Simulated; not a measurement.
Crystal: SiRh.

```
CELL_PARAMETERS angstrom
2.98301 0.00000 0.00000
0.00000 2.98301 0.00000
0.00000 0.00000 2.98301
ATOMIC_POSITIONS crystal
Rh 0.00000 0.00000 0.00000
Si 0.50000 0.50000 0.50000
```

The cell comes from a database or a generator and needn't be the stable form of this composition.

Base run:

```yaml
Program: an electronic-structure code
Functional: RPBE
Potentials_or_basis: all-electron LAPW, scalar-relativistic
Cutoff: 238 eV (chosen from the basis error)
Basis_error_allowed: 0.001 eV/atom
k_mesh: 9 × 9 × 9
Occupations: gaussian, width 0.02 eV
Spin: no spin polarisation
```

Its results: band gap on the k mesh none (metal or under the smearing width); pressure 2.0 GPa.

Task: The run is repeated on the same cell with these changes: functional from RPBE to PBEsol. What comes out?

Result: Band gap on the k mesh none (metal or under the smearing width); pressure -7.8 GPa.

PBEsol binds more tightly than RPBE, so the same cell stands under less pressure.

Wall time of the runs with 2 atoms in the input: PBEsol single point, 5 s; RPBE single point, 5.2 s. They ran on one thread of Arm Neoverse V2. Each time covers all that its run computed. The hosts were shared, and the program was a development build.
